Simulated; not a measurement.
# LaGePt (I4_1md): further runs

One crystal, LaGePt, is run at these levels: r2SCAN+D3(BJ)-ATM, r2SCAN+D4, r2SCAN+rVV10; tasks: relaxation of cell and atoms.

All numbers are computed with an electronic-structure code; they aren't measurements. Logs are shortened: lines on timing, memory, paths and dates and some standing lists are left out, and cuts for length are marked.

## 1. The crystal as given

Symmetry: I4_1md, No. 109, tetragonal system. Conventional cell: a = 4.279 Å, b = 4.279 Å, c = 15.083 Å, α = 90.00°, β = 90.00°, γ = 90.00°. Pt (site symmetry 2mm) is surrounded by 3 Ge at 2.49 to 2.50 Å. La (site symmetry 2mm) has 6 Ge at 3.26 to 3.33 Å and 6 Pt at 3.28 to 3.29 Å as nearest neighbours. Ge (site symmetry 2mm) is surrounded by 3 Pt at 2.49 to 2.50 Å.

The cell is a database's computed one.

## 2. Relaxation of cell and atoms, r2SCAN+D3(BJ)-ATM

File input.yaml:

```yaml
crystal:
  lattice:
    - [-2.13972037, 2.13972037, 7.54132906]
    - [2.13972037, -2.13972037, 7.54132906]
    - [2.13972037, 2.13972037, -7.54132906]
  atoms:
    - { symbol: Pt, position: [0.08497258, 0.08497258, 0.0] }
    - { symbol: Pt, position: [0.83497258, 0.33497258, 0.5] }
    - { symbol: La, position: [0.49988497, 0.49988497, 0.0] }
    - { symbol: La, position: [0.24988497, 0.74988497, 0.5] }
    - { symbol: Ge, position: [0.91914145, 0.91914145, 0.0] }
    - { symbol: Ge, position: [0.66914145, 0.16914145, 0.5] }
hamiltonian:
  xc: r2scan
  pseudopotentials: { kind: paw }
  dispersion: d3bjatm
kpoints:
  mp_grid: { grid: [9, 9, 9] }
scf:
  occupations: { method: fermi_dirac, width: 0.05 }
output:
  forces: true
  stress: true
  eigenvalues: true
relax:
  f_tol: 0.01
  max_steps: 40
  cell: { stress_tol: 0.05 }
```

Potentials or basis: built-in PAW.

Run with:

```
$ dft run input.yaml --threads 2 --pin off --max-ram 5632MiB --backend cpu --events-out ev --progress --plain --runs-dir out
```

What it wrote:

```text
Warning: RAYON_NUM_THREADS=2 ignored (pool sized by the plan → 2); use --threads N
basis.fft_grid_basis auto: the FFT boxes are laid along the combinations [[1, 0, 1], [0, 1, 1], [0, 0, 1]] of the cell's own vectors, 4.279, 4.279 and 8.126 Å long. The dense box has 32×32×60 points. Along the cell's own vectors, as sized, it would have 60×60×60, 3.52 times as many. Of the 8 symmetry operations that the crystal satisfies within crystal.symmetry.tolerance (time reversal apart; of a slab, those that keep its plane) the dense box along the cell's own vectors carries 8, and the one as laid loses 6 of those. basis.fft_grid_basis: typed keeps the cell's own vectors: state it where this run's energies or levels are differenced outside the engine with another run's, or held beside a run that keeps those vectors.
Engine: dft, x86_64-unknown-linux-gnu
Pseudopotentials: kind: paw
Pseudopotential: Pt, paw, valence charge 18, recommended cutoff 500 eV (meta_gga), Pt.paw
Pseudopotential: La, paw, valence charge 11, recommended cutoff 500 eV (meta_gga), La.paw
Pseudopotential: Ge, paw, valence charge 14, recommended cutoff 500 eV (meta_gga), Ge.paw
Functional definition: r2SCAN
  parameter k0 = 0.174
  parameter k1 = 0.065
  parameter a1 = 4.9479
  exchange = r2scan_x(k0 = k0, k1 = k1, a1 = a1)
  correlation = r2scan_c
Crystal: 6 atoms, lattice volume = 138.109 Å³
Basis set: ecut = 500 eV, 3515 PW (Γ), FFT grids on a1+a3, a2+a3, a3, exchange–correlation on 128×128×240 points (64 copies of the dense FFT grid, shifted against one another)
Bands: 52, of which v1, the nominal top of the filled ones, is band 43 counted from 1 (42 counted from 0)
Symmetry: 8 space group operations
Space group: I41md (ITA 109), of the structure as read, at distance tolerance 5.2e-5 Å
k-points: 75 of 729 (time reversal used)
Non-local potential: Pt, projectors of the file, l = 0: 3, l = 1: 2, l = 2: 2, l = 3: 1
Non-local potential: La, projectors of the file, l = 0: 3, l = 1: 2, l = 2: 2, l = 3: 3
Non-local potential: Ge, projectors of the file, l = 0: 2, l = 1: 2, l = 2: 3, l = 3: 1
PAW form: soft (Blöchl's): semilocal exchange-correlation on the pseudo side does not see the compensation charge
PAW frozen core: Pt, regenerated for the run's functional (the file was generated under x = pbe(κ = 0.804, μ = 0.2195149727645171), c = pbe(β = 0.06672455060314922))
PAW frozen core: La, regenerated for the run's functional (the file was generated under x = pbe(κ = 0.804, μ = 0.2195149727645171), c = pbe(β = 0.06672455060314922))
PAW frozen core: Ge, regenerated for the run's functional (the file was generated under x = pbe(κ = 0.804, μ = 0.2195149727645171), c = pbe(β = 0.06672455060314922))
PAW one-centre angular grid: Pt, 590 points (default); XC on 160 Gauss nodes
PAW one-centre angular grid: La, 974 points (default); XC on 160 Gauss nodes
PAW one-centre angular grid: Ge, 590 points (default); XC on 160 Gauss nodes
Initial density: superposition of atomic densities (neutral atoms: chi_scale 0, normalization atom), corrected by the library's trained network
Initial wavefunctions: pseudopotential atomic-orbital guess
Functional: x = r2scan, c = r2scan; τ floored in thin density (d = 2e-4 eV/Å³)
SCF iter   1: F=—  HF=-46217.116542 eV  |F-HF|=—  |Δ(HF+E_count)|=         —  Δρ=1.53e-2  dr2=6.93e-1  dr2_τ=7.65e-2  ethr=1.77e-3  ⟨swp⟩=6.4  Hψ=13823  notcnv=0  defer=43
preconditioner: auto → Kerker (q_TF=auto, 2.521 Å⁻¹)  [metal: Δε(μ)=0.003 eV  Ē_g=14.849 eV  σ=0.050 eV  W_gap=0.02  n_scr=34 (ndim 8)  ℏωp=25.7 eV  f_vac=0.000  D(μ)=4.34/eV (n_scr^D=32)]
SCF iter   2: F=—  HF=-46217.122997 eV  |F-HF|=—  |Δ(HF+E_count)|=   6.46e-3  Δρ=5.60e-3  dr2=1.10e-1  dr2_τ=1.53e-2  ethr=8.06e-4  ⟨swp⟩=4.4  Hψ=6815  notcnv=0  defer=89
SCF iter   3: F=—  HF=-46217.112230 eV  |F-HF|=—  |Δ(HF+E_count)|=   1.08e-2  Δρ=2.78e-3  dr2=2.52e-2  dr2_τ=3.71e-4  ethr=1.28e-4  ⟨swp⟩=4.4  Hψ=6211  notcnv=0  defer=90
SCF iter   4: F=—  HF=-46217.108346 eV  |F-HF|=—  |Δ(HF+E_count)|=   3.88e-3  Δρ=6.90e-4  dr2=1.39e-3  dr2_τ=5.07e-5  ethr=2.93e-5  ⟨swp⟩=3.5  Hψ=7079  notcnv=0  defer=90
SCF iter   5: F=—  HF=-46217.108320 eV  |F-HF|=—  |Δ(HF+E_count)|=   2.58e-5  Δρ=3.43e-4  dr2=2.06e-4  dr2_τ=6.47e-6  ethr=1.61e-6  ⟨swp⟩=2.7  Hψ=7461  notcnv=0  defer=81
SCF iter   6: F=—  HF=-46217.108263 eV  |F-HF|=—  |Δ(HF+E_count)|=   5.70e-5  Δρ=1.35e-4  dr2=4.07e-5  dr2_τ=7.36e-7  ethr=2.40e-7  ⟨swp⟩=2.0  Hψ=6471  notcnv=0  defer=81
SCF iter   7: F=—  HF=-46217.108266 eV  |F-HF|=—  |Δ(HF+E_count)|=   3.31e-6  Δρ=4.59e-5  dr2=5.06e-6  dr2_τ=2.18e-7  ethr=4.73e-8  ⟨swp⟩=2.3  Hψ=7006  notcnv=0  defer=81
SCF iter   8: F=—  HF=-46217.108267 eV  |F-HF|=—  |Δ(HF+E_count)|=   7.34e-7  Δρ=1.68e-5  dr2=4.81e-7  dr2_τ=7.19e-8  ethr=5.89e-9  ⟨swp⟩=2.3  Hψ=6496  notcnv=0  defer=81
SCF iter   9: F=-46217.108267 eV  HF=-46217.108267 eV  |F-HF|=7.91e-9  |Δ(HF+E_count)|=   1.88e-8  Δρ=3.66e-6  dr2=3.29e-8  dr2_τ=1.40e-9  ethr=1.16e-10  ⟨swp⟩=12.8  Hψ=19301  notcnv=0
[... 49 lines left out ...]
SCF 5 converged in 5 iterations: F = -46217.112017 eV  dr2 = 1.77e-11
relax step   5: F+E_penalty+E_count = -46217.11201674 eV  Δ(F+E_penalty+E_count) = +3.322e-4 eV  max|allowed force component| = 8.001e-3 eV/Å  Δτ_max = 0.0000 Å  P = -0.007 GPa  Ω = 137.028 Å³  stress off target by 2.34e-2 GPa  SCF on the basis re-selected at this cell (its energy is not comparable with the rows above)  (5 SCF iters)
basis re-selected at this cell: Δ(F+E_penalty+E_count) = +3.322e-4 eV, ΔP = -0.001 GPa vs the last step (what re-selecting the basis moved, of the pressure what is left beyond the Pulay correction that the steps carried, after the strain that the cell walked since its last selection, with what the two solves' SCF thresholds leave and, on support functions, any second-order correction that the steps lacked; it is no measure of the basis error at this ecutwfc). This SCF's stress stands 2.34e-2 GPa from its target on what of the cell is left free (relax.cell.stress_tol is 5.00e-2 GPa) and its largest allowed force component is 8.00e-3 eV/Å (relax.f_tol is 1.00e-2 eV/Å): within both
SCF converged after 5 iterations
Free energy (F): -46217.112017 eV
Harris-Foulkes:  -46217.112017 eV  (|F-HF|=1.46e-11)
Internal energy: -46217.076191 eV  (E = F + TS)
E sigma→0 (E₀):  -46217.094104 eV
Entropy (-TS):   -0.035826 eV (-5.971 meV/atom)
Fermi energy:    13.985655 eV
--- Per-component energies (eV) ---
  E_band       = -812.295807
  E_kinetic    = 1886.905092
  E_local      = -10140.755696  (includes V_loc(G=0)·N_el)
  E_nonlocal   = 1430.872585
  E_hartree    = 4228.603541
  E_xc         = -906.807912
  E_vxc        = -1138.614884  (∫ρ·V_xc dr)
  E_paw        = -33904.972455  (= ΣΔE_a)
  E_vpaw       = -1376.259435  (= ΣTr[D̂ρ^β])
  E_aug_tail   = 0.000345  (compensation charges beyond the density's cutoff)
  E_vtau       = 68.348925  (kinetic-family band-sum trace: ∫τ·v_τ [+ j·A + Jᵃ·Aᵃ] dr)
  E_ewald      = -8807.292640
  E_disp       = -1.131557  (pairwise vdW)
  E_core_change = -2.497496  (= ΣΔE_core)
  E_smearing   = -0.035826  (= −TS)
  E_closure    = -0.000000  (closes the sum)
  Σ components = -46217.112017   (vs F -46217.112017, Δ=0.00e0)
--- Forces (eV/Å), atoms counted from 1 ---
  atom   1  Pt     0.00000000    -0.00000000     0.00800056
  atom   2  Pt    -0.00000000     0.00000000     0.00800056
  atom   3  La    -0.00000000    -0.00000000    -0.00468691
  atom   4  La    -0.00000000    -0.00000000    -0.00468691
  atom   5  Ge    -0.00000000     0.00000000    -0.00331496
  atom   6  Ge    -0.00000000    -0.00000000    -0.00331496
  max |Σ_I F_I| component: 2.62e-6 eV/Å
--- Stress (GPa, compression-positive) ---
        0.001775      -0.000000      -0.000000
       -0.000000       0.001775       0.000000
       -0.000000      -0.000000      -0.023354
  P = ⅓ Tr σ = -0.0066 GPa (-0.066 kbar)
--- Band table (eV; the first three rows and the last of 75) ---
  k-point 0: bands = ["-86.5141", "-86.5141", "-40.1989", "-40.1972", "-40.1932", "-40.1932", "-40.0440", "-40.0440", "-19.7771", "-19.7480", "-10.6119", "-10.6093", "-10.5997", "-10.5993", "-10.5989", "-10.5962", "-10.5962", "-10.5932", "-10.5932", "-10.5906", "-3.3879", "-2.9995", "-2.9995", "-2.9617", "-2.9508", "-2.9508", "3.5108", "5.0334", "8.4977", "8.8890", "9.5369", "9.5369", "10.0011", "10.1623", "10.4481", "10.4481", "10.4766", "10.6655", "11.0040", "13.5840", "13.5840", "14.3591", "14.3849", "14.3849", "14.5264", "14.9565", "16.2838", "16.2838", "16.2935", "16.4157", "16.4262", "16.5348"]
  k-point 1: bands = ["-86.5141", "-86.5141", "-40.1989", "-40.1972", "-40.1934", "-40.1934", "-40.0441", "-40.0441", "-19.7721", "-19.7454", "-10.6112", "-10.6087", "-10.6002", "-10.5993", "-10.5991", "-10.5968", "-10.5958", "-10.5939", "-10.5938", "-10.5904", "-3.3574", "-3.0494", "-3.0308", "-3.0037", "-2.9848", "-2.9501", "3.7404", "5.0438", "8.6219", "8.9740", "9.3849", "9.6167", "10.0491", "10.0970", "10.3352", "10.4861", "10.6359", "10.7189", "10.9818", "12.9516", "13.3411", "13.8885", "14.0086", "14.4872", "15.2652", "15.3109", "16.1044", "16.2190", "16.3410", "16.3753", "16.4514", "16.5286"]
  k-point 2: bands = ["-86.5141", "-86.5141", "-40.1986", "-40.1973", "-40.1938", "-40.1937", "-40.0444", "-40.0443", "-19.7596", "-19.7392", "-10.6094", "-10.6073", "-10.6008", "-10.5999", "-10.5985", "-10.5984", "-10.5967", "-10.5952", "-10.5948", "-10.5905", "-3.2847", "-3.1545", "-3.1025", "-3.0924", "-3.0594", "-2.9548", "4.2298", "5.0630", "8.7049", "9.1990", "9.2231", "9.9383", "9.9980", "10.0015", "10.4702", "10.5312", "10.6428", "10.7224", "11.2014", "12.3474", "12.4962", "13.1870", "13.9371", "14.3552", "15.3302", "15.7538", "16.0620", "16.1214", "16.2075", "16.3689", "16.4750", "16.5319"]
  k-point 74: bands = ["-86.5141", "-86.5141", "-40.1981", "-40.1980", "-40.1934", "-40.1932", "-40.0441", "-40.0440", "-19.7609", "-19.7604", "-10.6110", "-10.6109", "-10.5996", "-10.5995", "-10.5962", "-10.5956", "-10.5944", "-10.5943", "-10.5938", "-10.5937", "-3.1941", "-3.1793", "-3.0451", "-3.0090", "-2.9707", "-2.9338", "4.2561", "4.2880", "8.6549", "8.8315", "9.3783", "9.4537", "10.1377", "10.2170", "10.4916", "10.5756", "10.6163", "10.6758", "12.1324", "12.1768", "13.2412", "13.4688", "14.2246", "14.4529", "15.0001", "15.2171", "16.2607", "16.2662", "16.4118", "16.4237", "16.4490", "16.4554"]
--- Relaxed structure (4 steps of the walk, 4 accepted, 1 SCFs on fresh bases) ---
  F+E_penalty+E_count = -46217.11201674 eV   max|allowed force component| = 8.001e-3 eV/Å   (the final SCF, on the basis selected at the relaxed cell)
  cell:  # Å, volume = 137.0279 Å³
    - [-2.136867395966589, 2.136867395966589, 7.502290889998674]
    - [2.136867395966589, -2.136867395966589, 7.502290889998674]
    - [2.136867395966589, 2.136867395966589, -7.502290889998674]
  atoms:
    - { symbol: Pt, position: [0.08521310554822847, 0.08521310554822847, -2.9470296645150627e-34] }
    - { symbol: Pt, position: [0.8352131055482285, 0.33521310554822853, 0.49999999999999994] }
    - { symbol: La, position: [0.49970342941977386, 0.49970342941977386, 2.225704425129843e-34] }
    - { symbol: La, position: [0.24970342941977397, 0.749703429419774, 0.49999999999999994] }
    - { symbol: Ge, position: [0.9190824650319978, 0.9190824650319978, 7.817738068876022e-34] }
    - { symbol: Ge, position: [0.6690824650319975, 0.16908246503199764, 0.49999999999999994] }
```

Wall time 4 min (2 threads of Intel Xeon Platinum 8375C at 2.90GHz (Ice Lake), shared host); peak memory 1 GiB.

What came out:

```
Free energy                            : -46217.1120 eV
Relaxed volume                         : 22.84 Å³/atom
Relaxed cell                           : a = 8.088 Å, b = 8.088 Å, c = 8.088 Å, α = 149.36°, β = 149.36°, γ = 43.88°
Space group after relaxing (to 0.05 Å) : I4_1md (No. 109)
Energy gained by relaxing              : 0.6 meV/atom
Ionic steps                            : 5
Pressure after relaxing                : 0.0 GPa
Largest force after relaxing           : 0.008 eV/Å
Band gap on the k mesh                 : none (metal or under the smearing width)
```

Forces in eV/Å, atoms in the order of the input:
```
Pt   0.000  0.000  0.008
Pt   0.000  0.000  0.008
La   0.000  0.000 -0.005
La   0.000  0.000 -0.005
Ge   0.000  0.000 -0.003
Ge   0.000  0.000 -0.003
```

The path:
```tsv
step	energy change (eV)	largest force (eV/Å)	volume (Å³)
1	0.0000	0.0140	138.11
2	-0.0020	0.0095	136.07
3	-0.0040	0.0109	137.01
4	-0.0041	0.0080	137.03
5	-0.0037	0.0080	137.03
```

Final structure:
```xyz
6
Lattice="-2.1369 2.1369 7.5023 2.1369 -2.1369 7.5023 2.1369 2.1369 -7.5023" Properties=species:S:1:pos:R:3 pbc="T T T"
Pt    0.0000    0.0000    1.2786
Pt    0.0000    2.1369    5.0297
La    0.0000    0.0000    7.4978
La    2.1369    0.0000    3.7467
Ge    0.0000    0.0000   13.7904
Ge    0.0000    2.1369    2.5370
```

Caveat: the magnetic or orbital state may not be the lowest; the plane-wave basis is chosen anew once the cell has moved, so the energies of steps on either side of that aren't comparable; pairwise dispersion overbinds metals, which lowers pressure and volume; the PAW data sets come from PBE, with cores solved anew for the run's functional, which leaves a small shift of forces and pressure. The run has no spin-orbit coupling, so splittings on La, Pt are missing.

(Continued in part 2 of 2.)
